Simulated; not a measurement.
# Gd2Br3: two electronic states of one cell

Aim: solve Gd2Br3 (a database structure at a slightly changed volume) from each of its saved states, at one geometry and mesh, and see which is lowest and how they differ.

Computed, not measured: unnamed code, DFT, PBE, plane waves, PAW.

## Step 1: The cell

Symmetry: C2/m, No. 12, monoclinic system. Conventional cell: a = 16.522 Å, b = 4.008 Å, c = 10.821 Å, α = 90.00°, β = 119.27°, γ = 90.00°. Around Br (site symmetry m) lie 3 Gd at 2.90 to 2.95 Å. Around Br (site symmetry m) lie 3 Gd at 2.93 to 2.97 Å. Gd (site symmetry m) has 4 Br at 2.95 to 2.97 Å and 1 Gd at 3.36 Å as nearest neighbours. Gd (site symmetry m) has 5 Br at 2.90 to 3.03 Å as nearest neighbours. Around Br (site symmetry m) lie 3 Gd at 3.03 Å.

As a file:

```xyz
10
Lattice="8.2610 2.0041 0.0000 8.2610 -2.0041 0.0000 5.2907 0.0000 -9.4395" Properties=species:S:1:pos:R:3 pbc="T T T"
Br   19.6025    0.0000   -6.9022
Br    2.2103    0.0000   -2.5374
Br   13.3648    0.0000   -1.1205
Br    8.4479    0.0000   -8.3191
Gd   11.9314    0.0000   -8.9893
Gd    9.8814    0.0000   -0.4503
Gd    5.9805    0.0000   -6.7408
Gd   15.8323    0.0000   -2.6988
Br   13.4788    0.0000   -4.6018
Br    8.3339    0.0000   -4.8378
```

The states: A, Gd5 up, Gd6 down, Gd7 up, Gd8 down (collinear spin); B, Gd5 up, Gd6 up, Gd7 up, Gd8 up (collinear spin). Each run reads its own saved solution as saved_state.

## Step 2: Run from state A

input.yaml reads:

```yaml
crystal:
  lattice:
    - [8.26101586, 2.00411903, 0.0]
    - [8.26101586, -2.00411903, 0.0]
    - [5.29073334, 0.0, -9.43954654]
  atoms:
    - { symbol: Br, position: [0.9523, 0.9523, 0.7312] }
    - { symbol: Br, position: [0.0477, 0.0477, 0.2688] }
    - { symbol: Br, position: [0.7709, 0.7709, 0.1187] }
    - { symbol: Br, position: [0.2291, 0.2291, 0.8813] }
    - { symbol: Gd, position: [0.4172, 0.4172, 0.9523] }
    - { symbol: Gd, position: [0.5828, 0.5828, 0.0477] }
    - { symbol: Gd, position: [0.1333, 0.1333, 0.7141] }
    - { symbol: Gd, position: [0.8667, 0.8667, 0.2859] }
    - { symbol: Br, position: [0.6597, 0.6597, 0.4875] }
    - { symbol: Br, position: [0.3403, 0.3403, 0.5125] }
  symmetry: { detect: false, time_reversal: true }
kpoints:
  mp_grid: { grid: [5, 5, 2], shift: [0, 0, 0] }
  band_path:
    path:
      - [0.0, 0.0, 0.0]
      - [0.26933585, -0.26933585, 0.0]
      - [-0.26933585, -0.73066415, 0.0]
      - [-0.5, -0.5, 0.0]
      - [0.0, 0.0, 0.0]
      - [-0.5, -0.5, -0.5]
      - [-0.2549015, -0.7450985, -0.5]
      - [0.2549015, -0.2549015, -0.5]
      - [0.0, 0.0, -0.5]
      - [0.0, 0.0, 0.0]
      - [0.0, -0.5, -0.5]
    npoints: 7
magnetization:
  spin_polarized: true
scf:
  occupations: { method: fermi_dirac }
  lower_state_search: "off"
  max_iter: 200
hamiltonian:
  pseudopotentials: { kind: paw }
  xc: pbe
basis:
  ecutwfc: 420
  fft_grid_basis: typed
output:
  forces: true
  stress: true
  eigenvalues: true
  bader: true
  populations: true
  elf: true
  write_potential: true
  volumetric_format: npy
  dos:
    e_range: [-12, 8]
    de: 0.05
    projected: { site_lists: { Br: [Br], Gd: [Gd] } }
checkpoint:
  read: saved_state
```

On the command line:

```console
$ dft run input.yaml --threads 2 --pin off --max-ram 5120MiB --backend cpu --events-out ev --progress --plain --runs-dir out
```

Output, shortened:

```text
Warning: checkpoint.read: basis.xc_grid differs: saved 1, current 2 (points along each axis for each point of the dense box; where the key is left out runs that use forces, runs that use the stress, dielectric runs by a finite field, finite-displacement phonons, runs of [...]
Warning: RAYON_NUM_THREADS=2 ignored (pool sized by the plan → 2); use --threads N
Gd: projections on atomic orbitals take those of the free atom [Kr 4d10] 4f7 5s2 5p6 5d1 6s2, of charge +0.00 (hamiltonian.pseudopotentials.projection_atoms); the dataset's partial waves leave at most 2.5e-4 of an orbital's norm unspanned inside its sphere
[...]
Pseudopotentials: kind: paw
Pseudopotential: Br, paw, valence charge 7, recommended cutoff 420 eV (normal), Br.paw
Pseudopotential: Gd, paw, valence charge 18, recommended cutoff 420 eV (normal), Gd.paw
Functional definition: PBE
[...]
Crystal: 10 atoms, lattice volume = 312.563 Å³
Basis set: ecut = 420 eV, 6129 PW (Γ), exchange–correlation on 120×120×150 points (8 copies of the dense FFT grid, shifted against one another)
Bands: 80, of which v1, the nominal top of the filled ones, is band 57 counted from 1 (56 counted from 0)
Symmetry: 1 space group operations
k-points: 26 of 50 (time reversal used)
[...]
SCF iter   1: F=—  HF=-54043.297162 eV  |F-HF|=—  |Δ(HF+E_count)|=         —  Δρ=1.71e-3 (↑1.43e-3 ↓1.71e-3)  dr2=6.44e-3  dr2_m=5.91e-3  M=-0.007 μB ∫|m|=28.648 μB  β_m=0.30  ethr=6.51e-6  ⟨swp⟩=3.1  Hψ=27161  notcnv=0
[...]
--- Forces (eV/Å), atoms counted from 1 ---
  atom   1  Br     0.10380350     0.00000003    -0.07122735
  atom   2  Br    -0.10385124    -0.00000015     0.07123564
  atom   3  Br     0.26607571    -0.00000013    -0.03892247
  atom   4  Br    -0.26604610     0.00000001     0.03886967
  atom   5  Gd    -0.37712674     0.00000012     0.18878574
  atom   6  Gd     0.37717898     0.00000008    -0.18849270
  atom   7  Gd     0.09884494    -0.00000005     0.35272044
  atom   8  Gd    -0.09886046    -0.00000033    -0.35276637
[...]
--- Stress (GPa, compression-positive) ---
        0.863530       0.000000       0.085881
        0.000000       0.546434       0.000000
        0.085881       0.000000       0.996151
  P = ⅓ Tr σ = 0.8020 GPa (8.020 kbar)
--- Band table (eV; the first three rows and the last of 52) ---
[...]
--- Löwdin populations: 10 sites ---
  site symbol       q [e]    m [muB]
     0     Br      7.1171    -0.0205
     1     Br      7.1171     0.0205
     2     Br      7.1234     0.0015
     3     Br      7.1234    -0.0015
     4     Gd     17.7326     7.1766
     5     Gd     17.7326    -7.1767
     6     Gd     17.6162     7.0920
     7     Gd     17.6161    -7.0920
     8     Br      7.2142    -0.0016
     9     Br      7.2142     0.0016
  spilling = 0.003447 (of n_electrons = 114.000000)
--- Bader charges: 10 sites ---
  site symbol  charge [e]  shift [e]    m [muB]
     0     Br     -0.6914     0.0000     0.0372
     1     Br     -0.6915     0.0000    -0.0372
     2     Br     -0.7257     0.0000     0.0165
     3     Br     -0.7257     0.0000    -0.0165
     4     Gd      0.8042     0.0000     7.1251
     5     Gd      0.8040     0.0000    -7.1253
     6     Gd      1.3204     0.0000     7.0222
     7     Gd      1.3204     0.0000    -7.0221
     8     Br     -0.7074     0.0000     0.0187
     9     Br     -0.7074     0.0000    -0.0187
  estimated error of the sums over rays = 5.9e-4 e
```

Run time: 5.4 min. Hardware: 2 threads of Arm Neoverse V1, shared host; peak memory 2.2 GiB.

## Step 3: What state A looks like

Counts of states in windows (eV from the Fermi level; tetrahedra), total and projected:

| from | to | total | up | down | Br p | Gd d | Gd f |
| --- | --- | --- | --- | --- | --- | --- | --- |
| -7.0 | -6.0 | 1.11 | 0.56 | 0.56 | 0.91 | 0.11 | 0.02 |
| -6.0 | -5.0 | 11.08 | 5.55 | 5.55 | 8.68 | 0.99 | 0.74 |
| -5.0 | -4.0 | 41.45 | 20.74 | 20.74 | 12.74 | 1.34 | 26.79 |
| -4.0 | -3.0 | 10.32 | 5.16 | 5.16 | 8.93 | 0.67 | 0.55 |
| -3.0 | -2.0 | 0.00 | 0.00 | 0.00 | 0.00 | 0.00 | 0.00 |
| -2.0 | -1.0 | 0.61 | 0.30 | 0.30 | 0.10 | 0.20 | 0.01 |
| -1.0 | 0.0 | 5.39 | 2.70 | 2.69 | 0.39 | 3.58 | 0.40 |
| 0.0 | 1.0 | 29.30 | 14.66 | 14.66 | 0.25 | 1.85 | 26.81 |
| 1.0 | 2.0 | 7.78 | 3.88 | 3.88 | 0.52 | 6.34 | 0.32 |

On the mesh the valence top lies at -0.03 eV and the conduction bottom at 0.31 eV on this scale. The bands computed are complete only to about 2.4 eV above the Fermi level.

By element, from the tables in the log (a charge is positive for electrons lost): Löwdin charges also hold the electrons that the projection spills.

| element | atoms | Bader charge (e) | Bader volume (Å³) | Löwdin charge (e) | Bader moment, size (μB) |
| --- | --- | --- | --- | --- | --- |
| Br | 6 | -0.73 to -0.69 | 32.8 to 36.5 | -0.22 to -0.12 | 0.02 to 0.04 |
| Gd | 4 | +0.80 to +1.32 | 23.4 to 27.5 | +0.27 to +0.38 | 7.02 to 7.13 |

The Löwdin projection spills 0.3 % of the electrons and depends on the orbitals chosen; where it disagrees with Bader's partition, neither is an observable.

The main site moments: Gd5 up, Gd6 down, Gd7 up, Gd8 down.

## Step 4: State B: the run

input.yaml reads:

```yaml
crystal:
  lattice:
    - [8.26101586, 2.00411903, 0.0]
    - [8.26101586, -2.00411903, 0.0]
    - [5.29073334, 0.0, -9.43954654]
  atoms:
    - { symbol: Br, position: [0.9523, 0.9523, 0.7312] }
    - { symbol: Br, position: [0.0477, 0.0477, 0.2688] }
    - { symbol: Br, position: [0.7709, 0.7709, 0.1187] }
    - { symbol: Br, position: [0.2291, 0.2291, 0.8813] }
    - { symbol: Gd, position: [0.4172, 0.4172, 0.9523], spin: 7.0 }
    - { symbol: Gd, position: [0.5828, 0.5828, 0.0477], spin: 7.0 }
    - { symbol: Gd, position: [0.1333, 0.1333, 0.7141], spin: 7.0 }
    - { symbol: Gd, position: [0.8667, 0.8667, 0.2859], spin: 7.0 }
    - { symbol: Br, position: [0.6597, 0.6597, 0.4875] }
    - { symbol: Br, position: [0.3403, 0.3403, 0.5125] }
kpoints:
  mp_grid: { grid: [5, 5, 2], shift: [0, 0, 0] }
magnetization:
  spin_polarized: true
scf:
  occupations: { method: fermi_dirac }
  lower_state_search: "off"
  max_iter: 200
hamiltonian:
  pseudopotentials: { kind: paw }
  xc: pbe
basis:
  ecutwfc: 420
  fft_grid_basis: typed
output:
  forces: true
  stress: true
  eigenvalues: true
  populations: true
  elf: true
  write_potential: true
  volumetric_format: npy
  dos:
    e_range: [-12, 8]
    de: 0.05
    projected: { site_lists: { Br: [Br], Gd: [Gd] } }
checkpoint:
  read: saved_state
```

On the command line:

```console
$ dft run input.yaml --threads 2 --pin off --max-ram 5120MiB --backend cpu --events-out ev --progress --plain --runs-dir out
```

Output, shortened:

```text
Warning: checkpoint.read: basis.xc_grid differs: saved 1, current 2 (points along each axis for each point of the dense box; where the key is left out runs that use forces, runs that use the stress, dielectric runs by a finite field, finite-displacement phonons, runs of [...]
Warning: RAYON_NUM_THREADS=2 ignored (pool sized by the plan → 2); use --threads N
Gd: projections on atomic orbitals take those of the free atom [Kr 4d10] 4f7 5s2 5p6 5d1 6s2, of charge +0.00 (hamiltonian.pseudopotentials.projection_atoms); the dataset's partial waves leave at most 2.5e-4 of an orbital's norm unspanned inside its sphere
[...]
[... 4 set-up lines as earlier in the session ...]
[...]
Crystal: 10 atoms, lattice volume = 312.563 Å³
Basis set: ecut = 420 eV, 6129 PW (Γ), exchange–correlation on 120×120×150 points (8 copies of the dense FFT grid, shifted against one another)
[...]
  atom   1  Br     0.10405207    -0.00000000    -0.06805699
  atom   2  Br    -0.10405207     0.00000000     0.06805699
  atom   3  Br     0.25579367     0.00000000    -0.02870202
  atom   4  Br    -0.25579367    -0.00000000     0.02870202
  atom   5  Gd    -0.37231543     0.00000000     0.10612282
  atom   6  Gd     0.37231543    -0.00000000    -0.10612282
  atom   7  Gd     0.14075994     0.00000000     0.35895339
  atom   8  Gd    -0.14075994    -0.00000000    -0.35895339
[...]
--- Stress (GPa, compression-positive) ---
        0.935652       0.000000       0.191583
        0.000000       0.754650       0.000000
        0.191583       0.000000       1.053629
  P = ⅓ Tr σ = 0.9146 GPa (9.146 kbar)
--- Band table (eV; the first three rows and the last of 36) ---
[...]
--- Löwdin populations: 10 sites ---
  site symbol       q [e]    m [muB]
     0     Br      7.1190    -0.0190
     1     Br      7.1190    -0.0190
     2     Br      7.1241    -0.0155
     3     Br      7.1241    -0.0155
     4     Gd     17.7274     7.0785
     5     Gd     17.7274     7.0785
     6     Gd     17.6162     6.9630
     7     Gd     17.6162     6.9630
     8     Br      7.2161    -0.0130
     9     Br      7.2161    -0.0130
  spilling = 0.003459 (of n_electrons = 114.000000)
```

It took 74 s on 2 threads of Arm Neoverse V1, shared host; peak memory 1.2 GiB.

## Step 5: What state B looks like

States per cell by energy window, from dos.tsv and pdos.tsv (tetrahedra; eV from the Fermi level):

| from | to | total | up | down | Br p | Gd d | Gd f |
| --- | --- | --- | --- | --- | --- | --- | --- |
| -7.0 | -6.0 | 2.46 | 1.49 | 0.97 | 2.00 | 0.24 | 0.04 |
| -6.0 | -5.0 | 11.08 | 5.94 | 5.13 | 8.73 | 0.98 | 0.68 |
| -5.0 | -4.0 | 41.53 | 33.78 | 7.77 | 12.82 | 1.33 | 26.84 |
| -4.0 | -3.0 | 8.91 | 4.80 | 4.12 | 7.71 | 0.56 | 0.53 |
| -3.0 | -2.0 | 0.00 | 0.00 | 0.00 | 0.00 | 0.00 | 0.00 |
| -2.0 | -1.0 | 1.04 | 1.00 | 0.04 | 0.14 | 0.50 | 0.00 |
| -1.0 | 0.0 | 4.57 | 2.00 | 2.58 | 0.32 | 2.97 | 0.42 |
| 0.0 | 1.0 | 31.07 | 2.68 | 28.38 | 0.33 | 3.30 | 26.86 |
| 1.0 | 2.0 | 7.02 | 3.93 | 3.09 | 0.52 | 5.68 | 0.23 |

The bands computed are complete only to about 3.1 eV above the Fermi level.

By element, from the tables in the log (a charge is positive for electrons lost): Löwdin charges also hold the electrons that the projection spills.

| element | atoms | Löwdin charge (e) | sphere moment, size (μB) |
| --- | --- | --- | --- |
| Br | 6 | -0.22 to -0.12 | 0.01 to 0.02 |
| Gd | 4 | +0.27 to +0.38 | 6.80 to 6.87 |

The Löwdin projection spills 0.3 % of the electrons and depends on the orbitals chosen; where it disagrees with Bader's partition, neither is an observable.

The main site moments: Gd5 up, Gd6 up, Gd7 up, Gd8 up.

## Step 6: Results

| state | free energy (meV/atom) | largest site moment (μB) | size of the net moment (μB/cell) | gap (eV) | pressure (GPa) | largest force (eV/Å) | SCF cycles |
| --- | --- | --- | --- | --- | --- | --- | --- |
| A | 0.0 | 6.93 | 0.00 | 0.34 | 0.8 | 0.42 | 16 |
| B | 0.8 | 6.87 | 28.01 | narrow gap | 0.9 | 0.39 | 19 |

**Reading.** States A and B are level within 1 meV per atom.

Keep in mind: an open f shell without a U or exact exchange, whose levels then sit too near the Fermi level; a band edge lies within two smearing widths of the Fermi level; the k mesh is coarse for a cell without a gap; the gap is not wide against the smearing.
